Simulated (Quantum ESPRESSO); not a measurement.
# Si2Ni (Fm-3m) in Quantum ESPRESSO: equation of state

Aim: energy against volume of Si2Ni in PBE, for its equilibrium volume and stiffness.

Program: Quantum ESPRESSO 7.5. These are calculated values, not measurements. Logs are shortened: lines on timing, memory, paths and dates and some standing lists are left out, and cuts for length are marked.

## (1) The crystal as given

Symmetry: Fm-3m, No. 225, cubic system. Conventional cell: a = 5.406 Å, b = 5.406 Å, c = 5.406 Å, α = 90.00°, β = 90.00°, γ = 90.00°. Ni (site symmetry m-3m) has 8 Si at 2.34 Å as nearest neighbours. Si (site symmetry -43m) has 4 Ni at 2.34 Å as nearest neighbours.

## (2) Single point, PBE, collinear spin, ferromagnetic start, 12.38 Å³/atom

Contents of pw.in:

```
&CONTROL
  calculation = 'scf'
  prefix = 'pwscf'
  outdir = './tmp'
  pseudo_dir = './pseudo'
  tprnfor = .true.
  tstress = .true.
  disk_io = 'nowf'
/
&SYSTEM
  ibrav = 0
  nat = 3
  ntyp = 2
  ecutwfc = 55
  ecutrho = 440
  nbnd = 23
  occupations = 'smearing'
  smearing = 'fd'
  degauss = 0.00367493
  nspin = 2
  starting_magnetization(1) = 0.0556
  starting_magnetization(2) = 0
/
&ELECTRONS
  conv_thr = 6d-10
  electron_maxstep = 120
  mixing_beta = 0.3
/
ATOMIC_SPECIES
Ni    58.6934 ni_pbe_v1.4.uspp.F.UPF
Si    28.0850 Si.pbe-n-rrkjus_psl.1.0.0.UPF
CELL_PARAMETERS angstrom
   0.0000000000    2.6478212519    2.6478212519
   2.6478212519    0.0000000000    2.6478212519
   2.6478212519    2.6478212519    0.0000000000
ATOMIC_POSITIONS crystal
Ni     0.0000000000    0.0000000000    0.0000000000
Si     0.7500000000    0.7500000000    0.7500000000
Si     0.2500000000    0.2500000000    0.2500000000
K_POINTS automatic
9 9 9 0 0 0
```

Potentials or basis: SSSP 1.3 efficiency PBE.

The run is started by

```sh
> OMP_NUM_THREADS=2 pw.x -in pw.in > pw.out
```

pw.out:

```text
This program is part of the open-source Quantum ESPRESSO suite
     for quantum simulation of materials; please cite
[... 6 lines left out ...]
     using ibrav=0 with symmetry is DISCOURAGED, use correct ibrav instead

     Subspace diagonalization in iterative solution of the eigenvalue problem:
     a serial algorithm will be used

     G-vector sticks info
     --------------------
     sticks:   dense  smooth     PW     G-vecs:    dense   smooth      PW
     Sum        1519     757    241                39189    13803    2397

     Using Slab Decomposition

     bravais-lattice index     =            0
     lattice parameter (alat)  =       7.0762  a.u.
     unit-cell volume          =     250.5490 (a.u.)^3
     number of atoms/cell      =            3
     number of atomic types    =            2
     number of electrons       =        26.00
     number of Kohn-Sham states=           23
     kinetic-energy cutoff     =      55.0000  Ry
     charge density cutoff     =     440.0000  Ry
     scf convergence threshold =      6.0E-10
     mixing beta               =       0.3000
     number of iterations used =            8  plain     mixing
     Exchange-correlation= PBE
                           (   1   4   3   4   0   0   0)

     celldm(1)=   7.076240  celldm(2)=   0.000000  celldm(3)=   0.000000
     celldm(4)=   0.000000  celldm(5)=   0.000000  celldm(6)=   0.000000

     crystal axes: (cart. coord. in units of alat)
               a(1) = (   0.000000   0.707107   0.707107 )
               a(2) = (   0.707107   0.000000   0.707107 )
               a(3) = (   0.707107   0.707107   0.000000 )

     reciprocal axes: (cart. coord. in units 2 pi/alat)
               b(1) = ( -0.707107  0.707107  0.707107 )
               b(2) = (  0.707107 -0.707107  0.707107 )
               b(3) = (  0.707107  0.707107 -0.707107 )

     PseudoPot. # 1 for Ni read from file:
     ni_pbe_v1.4.uspp.F.UPF
     Pseudo is Ultrasoft + core correction, Zval = 18.0
     Generated by new atomic code, or converted to UPF format
     Using radial grid of  865 points,  6 beta functions with:
                l(1) =   0
                l(2) =   0
                l(3) =   1
                l(4) =   1
                l(5) =   2
                l(6) =   2
     Q(r) pseudized with 10 coefficients,  rinner =    0.980   0.980   0.980
                                                       0.980   0.980

     PseudoPot. # 2 for Si read from file:
     Si.pbe-n-rrkjus_psl.1.0.0.UPF
     Pseudo is Ultrasoft + core correction, Zval =  4.0
     Generated using "atomic" code by A. Dal Corso  v.5.1
     Using radial grid of 1141 points,  6 beta functions with:
                l(1) =   0
                l(2) =   0
                l(3) =   1
                l(4) =   1
                l(5) =   2
                l(6) =   2
     Q(r) pseudized with 0 coefficients

     atomic species   valence    mass     pseudopotential
     Ni               18.00    58.69340     Ni( 1.00)
     Si                4.00    28.08500     Si( 1.00)

     Starting magnetic structure
     atomic species   magnetization
     Ni              0.056
     Si              0.000

     48 Sym. Ops., with inversion, found

   Cartesian axes

     site n.     atom                  positions (alat units)
         1        Ni     tau(   1) = (   0.0000000   0.0000000   0.0000000  )
         2        Si     tau(   2) = (   1.0606602   1.0606602   1.0606602  )
         3        Si     tau(   3) = (   0.3535534   0.3535534   0.3535534  )

     number of k points=    35  Fermi-Dirac smearing, width (Ry)=  0.0037
                       cart. coord. in units 2pi/alat
        k(    1) = (   0.0000000   0.0000000   0.0000000), wk =   0.0013717
        k(    2) = (   0.0785674   0.0785674  -0.0785674), wk =   0.0109739
        k(    3) = (   0.1571348   0.1571348  -0.1571348), wk =   0.0109739
        k(    4) = (   0.2357023   0.2357023  -0.2357023), wk =   0.0109739
        k(    5) = (   0.3142697   0.3142697  -0.3142697), wk =   0.0109739
        k(    6) = (   0.1571348   0.0000000   0.0000000), wk =   0.0082305
[... 27 lines left out ...]
        k(   34) = (  -0.0000000  -0.4714045   0.6285394), wk =   0.0329218
        k(   35) = (  -0.0785674  -0.3928371   0.7071068), wk =   0.0329218

     Dense  grid:    39189 G-vectors     FFT dimensions: (  48,  48,  48)

     Smooth grid:    13803 G-vectors     FFT dimensions: (  36,  36,  36)

     Check: negative core charge=   -0.000004
     Generating pointlists ...
     new r_m :   0.2526 (alat units)  1.7875 (a.u.) for type    1
     new r_m :   0.2526 (alat units)  1.7875 (a.u.) for type    2

     Initial potential from superposition of free atoms

     starting charge      23.9989, renormalised to      26.0000
     Starting wfcs are   21 randomized atomic wfcs +    2 random wfcs

     Self-consistent Calculation

     iteration #  1     ecut=    55.00 Ry     beta= 0.30
     Davidson diagonalization with overlap
     ethr =  1.00E-02,  avg # of iterations =  5.9

     total energy              =    -349.97746312 Ry
     estimated scf accuracy    <      50.10851324 Ry
[... 204 lines left out ...]
     iteration # 22     ecut=    55.00 Ry     beta= 0.30
     Davidson diagonalization with overlap
     ethr =  5.55E-11,  avg # of iterations =  1.5

     Magnetic moment per site  (integrated on atomic sphere of radius R)
     atom   1 (R=0.253)  charge= 16.5202  magn=  0.0000
     atom   2 (R=0.253)  charge=  1.7125  magn= -0.0000
     atom   3 (R=0.253)  charge=  1.7125  magn= -0.0000

     End of self-consistent calculation

 ------ SPIN UP ------------

          k = 0.0000 0.0000 0.0000 (  1759 PWs)   bands (ev):

   -90.6628 -51.0679 -51.0679 -51.0679  -0.1989   8.6538   8.6538   8.6538
    10.4204  10.4204  14.4719  16.0896  16.0896  16.0896  16.4403  16.4403
    16.4403  19.1390  19.1390  19.1390  21.2344  21.2344  23.6196
[... 201 lines left out ...]
   -90.6627 -51.0690 -51.0688 -51.0685   4.4201   5.2706   7.0931   7.2583
    10.0477  10.2288  10.5140  10.8516  11.6606  16.1462  16.9426  18.5978
    20.3686  22.7243  23.6378  25.9125  26.5194  27.0627  27.7574

 ------ SPIN DOWN ----------

          k = 0.0000 0.0000 0.0000 (  1759 PWs)   bands (ev):

   -90.6628 -51.0679 -51.0679 -51.0679  -0.1989   8.6538   8.6538   8.6538
    10.4204  10.4204  14.4719  16.0896  16.0896  16.0896  16.4403  16.4403
    16.4403  19.1390  19.1390  19.1390  21.2344  21.2344  23.6197
[... 201 lines left out ...]
   -90.6627 -51.0690 -51.0688 -51.0685   4.4201   5.2706   7.0931   7.2583
    10.0476  10.2288  10.5140  10.8516  11.6605  16.1462  16.9426  18.5978
    20.3686  22.7243  23.6378  25.9125  26.5194  27.0626  27.7573

     the Fermi energy is    14.3446 ev

!    total energy              =    -366.18381905 Ry
     estimated scf accuracy    <          1.2E-10 Ry
     smearing contrib. (-TS)   =      -0.00069092 Ry
     internal energy E=F+TS    =    -366.18312813 Ry

     The total energy is F=E-TS. E is the sum of the following terms:
     one-electron contribution =    -284.33023584 Ry
     hartree contribution      =     156.03911559 Ry
     xc contribution           =     -48.22673778 Ry
     ewald contribution        =    -189.66527009 Ry

     total magnetization       =    -0.00 Bohr mag/cell
     absolute magnetization    =     0.00 Bohr mag/cell

     convergence has been achieved in  22 iterations

     Forces acting on atoms (cartesian axes, Ry/au):

     atom    1 type  1   force =    -0.00000000    0.00000000    0.00000000
     atom    2 type  2   force =    -0.00000000    0.00000000    0.00000000
     atom    3 type  2   force =     0.00000000    0.00000000    0.00000000

     Total force =     0.000000     Total SCF correction =     0.000000

     Computing stress (Cartesian axis) and pressure

          total   stress  (Ry/bohr**3)                   (kbar)     P=      151.66
   0.00103098   0.00000000   0.00000000          151.66        0.00        0.00
   0.00000000   0.00103098   0.00000000            0.00      151.66        0.00
   0.00000000   0.00000000   0.00103098            0.00        0.00      151.66

=------------------------------------------------------------------------------=
   JOB DONE.
=------------------------------------------------------------------------------=
```

Wall time 4.1 min (2 threads of Intel Xeon Platinum 8259CL at 2.50GHz (Skylake/Cascade Lake), shared host); peak memory 0.23 GiB.

Results:

| Property | Result |
| --- | --- |
| Free energy | -4982.1847 eV |
| Pressure | 15.2 GPa |
| Band gap on the k mesh | none (metal or under the smearing width) |
| Net moment | 0.00 μB per cell |
| Absolute moment | 0.00 μB per cell |
| Valence electrons inside the program's atomic spheres | Ni 16.52; Si 1.71 |

## (3) Single point, PBE, collinear spin, ferromagnetic start, 12.64 Å³/atom

Edit pw.in of step 2 so:

```diff
@@ -32,5 +32,5 @@
 CELL_PARAMETERS angstrom
-   0.0000000000    2.6478212519    2.6478212519
-   2.6478212519    0.0000000000    2.6478212519
-   2.6478212519    2.6478212519    0.0000000000
+   0.0000000000    2.6664684948    2.6664684948
+   2.6664684948    0.0000000000    2.6664684948
+   2.6664684948    2.6664684948    0.0000000000
 ATOMIC_POSITIONS crystal
```

Potentials or basis: SSSP 1.3 efficiency PBE.

The run is started by

```sh
> OMP_NUM_THREADS=2 pw.x -in pw.in > pw.out
```

Run time: 4.8 min. Hardware: 2 threads of Intel Xeon Platinum 8259CL at 2.50GHz (Skylake/Cascade Lake), shared host; peak memory 0.23 GiB.

The run converged. Its results:

| Quantity | Value |
| --- | --- |
| Free energy | -4982.2497 eV |
| Pressure | 11.1 GPa |
| Band gap on the k mesh | none (metal or under the smearing width) |
| Net moment | 0.00 μB per cell |
| Absolute moment | 0.00 μB per cell |
| Valence electrons inside the program's atomic spheres | Ni 16.54; Si 1.73 |

Caveat: negative density in the last step hints at a falsely converged state.

## (4) Single point, PBE, collinear spin, ferromagnetic start, 12.90 Å³/atom

Edit pw.in of step 3 so:

```diff
@@ -32,5 +32,5 @@
 CELL_PARAMETERS angstrom
-   0.0000000000    2.6664684948    2.6664684948
-   2.6664684948    0.0000000000    2.6664684948
-   2.6664684948    2.6664684948    0.0000000000
+   0.0000000000    2.6848585138    2.6848585138
+   2.6848585138    0.0000000000    2.6848585138
+   2.6848585138    2.6848585138    0.0000000000
 ATOMIC_POSITIONS crystal
```

The run is started by

```sh
> OMP_NUM_THREADS=2 pw.x -in pw.in > pw.out
```

It took 4.4 min on 2 threads of Intel Xeon Platinum 8259CL at 2.50GHz (Skylake/Cascade Lake), shared host; peak memory 0.24 GiB.

Results (log left out):

```
Free energy                                           : -4982.2956 eV
Pressure                                              : 7.4 GPa
Band gap on the k mesh                                : none (metal or under the smearing width)
Net moment                                            : 0.00 μB per cell
Absolute moment                                       : 0.00 μB per cell
Valence electrons inside the program's atomic spheres : Ni 16.56; Si 1.75
```

## (5) Single point, PBE, collinear spin, ferromagnetic start, 13.43 Å³/atom

Edit pw.in of step 4 so:

```diff
@@ -32,5 +32,5 @@
 CELL_PARAMETERS angstrom
-   0.0000000000    2.6848585138    2.6848585138
-   2.6848585138    0.0000000000    2.6848585138
-   2.6848585138    2.6848585138    0.0000000000
+   0.0000000000    2.7209011839    2.7209011839
+   2.7209011839    0.0000000000    2.7209011839
+   2.7209011839    2.7209011839    0.0000000000
 ATOMIC_POSITIONS crystal
```

The run is started by

```sh
> OMP_NUM_THREADS=2 pw.x -in pw.in > pw.out
```

It took 3.6 min on 2 threads of Arm Neoverse V2, shared host; peak memory 0.23 GiB.

It converged, with:

```yaml
Free_energy: -4982.3371 eV
Pressure: 1.0 GPa
Band_gap_on_the_k_mesh: none (metal or under the smearing width)
Net_moment: 0.00 μB per cell
Absolute_moment: 0.00 μB per cell
Valence_electrons_inside_the_program's_atomic_spheres: Ni 16.60; Si 1.78
```

## (6) Equation of state, PBE, collinear spin, ferromagnetic start

Potentials or basis: SSSP 1.3 efficiency PBE.

This step only gathers the single runs of the series.

What came out:

```yaml
Equilibrium_volume: "13.53 Å³/atom (rough: see the caveat)"
Bulk_modulus: 145 GPa (rough)
```

Energy against volume, from the lowest point:
```
volume (Å³/atom)  energy (meV/atom)
          12.376              50.81
          12.639              29.14
          12.902              13.82
          13.166               4.28
          13.429               0.00
```

Caveat: the minimum lies near or beyond the end of the volumes run.
